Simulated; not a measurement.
**TaC: response to a displaced atom**

Aim: deform TaC (atom 2 (C) moved by (0.085, 0.085, 0.000) Å) and compute stress, forces and field gradients with LAPW, PAW and all-electron datasets made for the crystal.

Method: DFT PBE, scalar-relativistic.

**1. The structure to begin with**

The structure is cubic, space group Fm-3m (No. 225). Conventional cell: a = 4.454 Å, b = 4.454 Å, c = 4.454 Å, α = 90.00°, β = 90.00°, γ = 90.00°. Ta (site symmetry m-3m) is surrounded by 6 C at 2.23 Å. Around C (site symmetry m-3m) lie 6 Ta at 2.23 Å.

Structure file:

```
Ta C
1.0
     0.00000    2.22700    2.22700
     2.22700    0.00000    2.22700
     2.22700    2.22700    0.00000
Ta C
1 1
Cartesian
  0.0000 0.0000 0.0000
  2.2270 2.2270 2.2270
```

Atoms are numbered in the order of the input: Ta1, C2.

**2. After the deformation**

Space group Fm-3m before, Imm2 after.

**3. Full-potential LAPW**

Contents of input.yaml:

```yaml
crystal:
  lattice:
    - [0.0, 2.227, 2.227]
    - [2.227, 0.0, 2.227]
    - [2.227, 2.227, 0.0]
  atoms:
    - { symbol: Ta, position: [0.0, 0.0, 0.0] }
    - { symbol: C, position: [0.5, 0.5, 0.5381019308] }
kpoints:
  mp_grid: { grid: [13, 13, 13] }
scf:
  occupations: { method: fermi_dirac, width: 0.08 }
hamiltonian:
  xc: pbe
  pseudopotentials: { kind: all_electron, lapw: { basis_error: 0.00025 } }
output:
  forces: true
  stress: true
  eigenvalues: true
```

**4. Frozen-core PAW**

input.yaml, as its differences from that of step 3:

```diff
@@ -14,3 +14,3 @@
   xc: pbe
-  pseudopotentials: { kind: all_electron, lapw: { basis_error: 0.00025 } }
+  pseudopotentials: { kind: paw }
 output:
@@ -19 +19,2 @@
   eigenvalues: true
+  efg: { contact_densities: true }
```

**5. All-electron PAW on datasets made for the crystal**

input.yaml, as its differences from that of step 4:

```diff
@@ -14,3 +14,3 @@
   xc: pbe
-  pseudopotentials: { kind: paw }
+  pseudopotentials: { kind: all_electron, datasets: crystal }
 output:
```

(Steps that only read results are left out.)

What does the calculation give? Wanted: pressure; largest shear or deviatoric stress; force on C2 along the move.

As calculated:

```
                                 quantity                                           value
                                 pressure  LAPW 6.92, PAW 7.02, crystal datasets 6.93 GPa
largest shear or deviatoric stress (LAPW)                                        2.49 GPa
               force on C2 along the move                                     -1.517 eV/Å
```

In words: The force on C2 points against the move, a stiffness of 12.64 eV/Å² with all periodic images moving together. No run of the undeformed cell stands beside it, so the pressure holds what the given cell had before the change. PAW: stress within 0.11 GPa of LAPW, forces within 7 meV/Å. Crystal datasets: stress within 0.01 GPa of LAPW, forces within 1 meV/Å. Spin-orbit coupling is left out, though the cell holds Ta; in elements this heavy it can shift bands and gaps by tenths of an eV.

Timing: 3 timed runs behind this (inputs of 2 atoms) took 6.8 s to 1.9 min of wall time each, on one thread (processor not recorded). The program was a development build.
